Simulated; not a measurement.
Level of theory: DFT r2SCAN, scalar-relativistic, plane waves, PAW.

Structure of ZnSe:

```yaml
crystal:
  lattice:
    - [0.00000, 2.83295, 2.83295]
    - [2.83295, 0.00000, 2.83295]
    - [2.83295, 2.83295, 0.00000]
  atoms:
    - { symbol: Zn, position: [0.00000, 0.00000, 0.00000] }
    - { symbol: Se, position: [0.25000, 0.25000, 0.25000] }
```

Settings: cutoff 500 eV, Γ-centred mesh 8×8×8 on the computed 2-atom cell, Gaussian smearing of 0.02 eV; no spin polarisation.

Levels along Γ–X–U | K–Γ–L–W–X, in eV from a zero inside the gap, sorted by energy at each point. Points in fractions of the primitive reciprocal vectors: Γ (0.000 0.000 0.000), X (-0.500 -0.500 0.000), U (-0.375 -0.375 0.250), K (-0.375 0.000 0.375), L (0.000 0.000 0.500), W (-0.500 -0.250 0.250).
```tsv
point	k (1/Å, with 2π)	band 11	band 12	band 13	band 14	band 15	band 16	band 17
Γ	0.000	-7.23	-0.93	-0.93	-0.93	0.93	5.39	5.39
-	0.158	-7.22	-1.48	-1.09	-1.09	1.52	5.08	5.62
-	0.317	-7.22	-2.40	-1.47	-1.47	2.53	4.44	6.26
-	0.475	-7.21	-3.33	-1.96	-1.96	3.34	3.77	7.17
-	0.634	-7.20	-4.19	-2.44	-2.44	3.19	3.57	8.08
-	0.792	-7.19	-4.94	-2.83	-2.83	2.76	3.32	8.99
-	0.951	-7.11	-5.50	-3.08	-3.08	2.49	3.04	10.05
X	1.109	-7.04	-5.73	-3.17	-3.17	2.40	2.94	10.57
-	1.165	-7.04	-5.73	-3.21	-3.16	2.44	2.98	10.46
-	1.221	-7.03	-5.72	-3.31	-3.13	2.53	3.12	10.21
-	1.277	-7.02	-5.72	-3.46	-3.09	2.64	3.37	9.89
-	1.333	-7.00	-5.71	-3.64	-3.03	2.74	3.73	9.57
-	1.389	-6.98	-5.70	-3.82	-2.96	2.84	4.17	9.25
-	1.445	-6.97	-5.69	-3.97	-2.87	2.94	4.65	8.96
U	1.501	-6.96	-5.69	-4.08	-2.77	3.06	5.12	8.71
K	1.501	-6.96	-5.69	-4.08	-2.77	3.06	5.12	8.71
-	1.669	-7.02	-5.61	-4.10	-2.40	3.43	5.96	7.82
-	1.837	-7.16	-5.28	-3.70	-2.00	3.71	5.91	6.74
-	2.005	-7.20	-4.66	-3.06	-1.61	3.61	5.84	6.04
-	2.173	-7.21	-3.81	-2.31	-1.29	3.12	5.29	6.07
-	2.341	-7.22	-2.75	-1.61	-1.08	2.41	5.10	5.70
-	2.509	-7.22	-1.63	-1.11	-0.97	1.54	5.24	5.47
Γ	2.677	-7.23	-0.93	-0.93	-0.93	0.93	5.39	5.39
-	2.814	-7.23	-1.46	-0.99	-0.99	1.37	5.33	5.48
-	2.952	-7.23	-2.44	-1.13	-1.13	1.99	5.35	5.71
-	3.089	-7.23	-3.47	-1.32	-1.32	2.31	5.78	5.95
-	3.226	-7.22	-4.44	-1.51	-1.51	2.32	6.06	6.06
-	3.363	-7.22	-5.29	-1.68	-1.68	2.23	6.04	6.04
-	3.500	-7.20	-5.94	-1.78	-1.78	2.15	5.97	5.97
L	3.638	-7.07	-6.24	-1.82	-1.82	2.12	5.94	5.94
-	3.750	-7.06	-6.21	-2.04	-1.87	2.35	5.75	6.06
-	3.862	-7.05	-6.11	-2.54	-2.02	2.90	5.39	6.44
-	3.974	-7.03	-5.97	-3.10	-2.27	3.52	5.11	6.92
-	4.086	-7.00	-5.81	-3.59	-2.60	4.05	5.00	6.96
-	4.198	-6.97	-5.69	-3.88	-2.98	4.44	5.10	6.65
-	4.310	-6.94	-5.65	-3.91	-3.36	4.72	5.21	6.53
W	4.422	-6.92	-5.65	-3.76	-3.64	4.90	5.14	6.66
-	4.501	-6.93	-5.66	-3.73	-3.62	4.62	4.94	6.99
-	4.580	-6.94	-5.67	-3.65	-3.56	4.09	4.50	7.70
-	4.659	-6.97	-5.68	-3.54	-3.47	3.55	4.02	8.52
-	4.739	-6.99	-5.70	-3.41	-3.37	3.08	3.59	9.33
-	4.818	-7.02	-5.72	-3.29	-3.27	2.72	3.24	9.91
-	4.897	-7.04	-5.73	-3.20	-3.20	2.48	3.02	10.36
X	4.976	-7.04	-5.73	-3.17	-3.17	2.40	2.94	10.57
```

Run time: a run of the r2SCAN single point behind this (2 atoms in its input) took 36 s (wall time) on one thread of Arm Neoverse V1, with a peak memory of 0.44 GiB. The command was `dft run input.yaml --threads 1 --pin off --max-ram 2560MiB --backend cpu --events-out ev --progress --plain --runs-dir out`. The host was shared with other jobs. The program was a development build.
